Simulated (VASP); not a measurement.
The system is TiCl3.

```
Ti Cl
1.0
     3.06050    1.76698    5.83333
    -3.06050    1.76698    5.83333
     0.00000   -3.53396    5.83333
Ti Cl
2 6
Direct
  0.33330 0.33330 0.33330
  0.66670 0.66670 0.66670
  0.41230 0.74570 0.07900
  0.07900 0.41230 0.74570
  0.74570 0.07900 0.41230
  0.58770 0.25430 0.92100
  0.92100 0.58770 0.25430
  0.25430 0.92100 0.58770
```

- Program: VASP 6.6.1
- Task: relaxation of cell and atoms
- Functional: PBE
- Dispersion: D3(BJ)
- Potentials or basis: VASP PAW PBE potentials, release 64 (Ti_sv, Cl)
- Cutoff: 600 eV
- k mesh: 5 × 5 × 5
- Occupations: fermi-dirac, width 0.05 eV
- Spin: collinear spin, antiferromagnetic start
- Starting moments: [1.0, -1.0, 0.0, 0.0, 0.0, 0.0, 0.0, 0.0] μB
- Hubbard terms: Ti d U = 1.0 eV

At the start: pressure -2.5 GPa; volume 23.66 Å³/atom.

Task: Where does the relaxation end?

Result: Over 10 steps the energy falls by 15.3 meV/atom and the volume is 23.13 Å³/atom (-2.3 %); space group R-3 (No. 148, to 0.05 Å); moment 0.00 μB per cell.

The path:
| step | energy change (eV) | largest force (eV/Å) | pressure (GPa) | volume (Å³) |
| --- | --- | --- | --- | --- |
| 1 | 0.0000 | 0.4836 | -2.52 | 189.27 |
| 2 | -0.0744 | 0.2880 | 1.44 | 179.26 |
| 3 | -0.0877 | 0.1915 | 0.25 | 181.97 |
| 4 | -0.1021 | 0.1424 | 0.19 | 182.13 |
| 5 | -0.1150 | 0.0654 | 0.08 | 182.47 |
| 6 | -0.1178 | 0.0445 | 0.11 | 182.91 |
| 7 | -0.1218 | 0.0250 | 0.19 | 184.26 |
| 8 | -0.1218 | 0.0324 | 0.20 | 184.44 |
| 9 | -0.1194 | 0.0731 | -0.50 | 186.65 |
| 10 | -0.1221 | 0.0050 | -0.01 | 185.01 |

Final structure:
```cif
data_structure
_symmetry_space_group_name_H-M 'P 1'
_symmetry_Int_Tables_number 1
_cell_length_a 6.8203
_cell_length_b 6.8203
_cell_length_c 6.8203
_cell_angle_alpha 52.533
_cell_angle_beta 52.533
_cell_angle_gamma 52.533
_cell_volume 185.01
loop_
_atom_site_label
_atom_site_type_symbol
_atom_site_fract_x
_atom_site_fract_y
_atom_site_fract_z
_atom_site_occupancy
Ti1 Ti 0.33338 0.33338 0.33338 1
Ti2 Ti 0.66662 0.66662 0.66662 1
Cl1 Cl 0.42385 0.73520 0.07919 1
Cl2 Cl 0.07919 0.42385 0.73520 1
Cl3 Cl 0.73520 0.07919 0.42385 1
Cl4 Cl 0.57615 0.26480 0.92081 1
Cl5 Cl 0.92081 0.57615 0.26480 1
Cl6 Cl 0.26480 0.92081 0.57615 1
```

Caveat: pairwise dispersion overbinds metals, which lowers pressure and volume.

The PBE+D3(BJ)+U cell relaxation behind this (8 atoms in its input) needed 65 min on one MPI rank of Intel Xeon Platinum 8559C (Emerald Rapids). The command was `mpirun -np 1 vasp_std > vasp.out`. The host was shared, so the time is rough.
